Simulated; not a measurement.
A plane-wave DFT run (scalar-relativistic PAW potentials unless the input names others): input and command.

```yaml
crystal:
  lattice:
    - [4.2775135284, 0.0, 0.0]
    - [0.0, 4.2775135284, 0.0]
    - [0.0, 0.0, 4.2775135284]
  atoms:
    - { symbol: Rb, position: [0.5, 0.5, 0.5] }
    - { symbol: Au, position: [0.0, 0.0, 0.0] }
basis:
  ecutwfc: 420
kpoints:
  mp_grid: { grid: [10, 10, 10], kspacing: 0.3 }
hamiltonian:
  xc: pbe
scf:
  occupations: { method: gaussian, width: 0.01 }
  max_iter: 60
output:
  forces: true
  eigenvalues: true
  stress: true
```

```bash
dft run input.yaml --threads 1 --pin off --max-ram 2560MiB --backend cpu --events-out ev --progress --plain --runs-dir out
```

**Question.** Will this input run?

**Answer.** The program refuses it, because of a mesh typed together with a spacing (kpoints.mp_grid.kspacing: not typed → 0.3). Without that key it is accepted.

Abridged log:
```
Error: invalid value for `kpoints.mp_grid.kspacing`: mutually exclusive with `grid` — set one or the other
```